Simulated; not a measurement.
The system is EuFe2As2.

```
CELL_PARAMETERS angstrom
-1.95310 1.95310 6.06235
1.95310 -1.95310 6.06235
1.95310 1.95310 -6.06235
ATOMIC_POSITIONS crystal
Eu 0.00000 0.00000 0.00000
As 0.63750 0.63750 0.00000
As 0.36250 0.36250 0.00000
Fe 0.75000 0.25000 0.50000
Fe 0.25000 0.75000 0.50000
```

Program: an electronic-structure code. Alike in all runs: task single point; level PBEsol; potentials or basis built-in PAW; cell as given; k mesh 10 × 10 × 10; cutoff (eV) 420; smearing fermi-dirac 0.05 eV. Hardware: 2 threads of Arm Neoverse V1, on a shared host.

Task: Order these runs on this cell by their wall time, lowest first.
A. spin collinear, antiferromagnetic start
B. spin collinear, ferromagnetic start
C. spin off

Result: C (20 s), A (130 s), B (300 s).
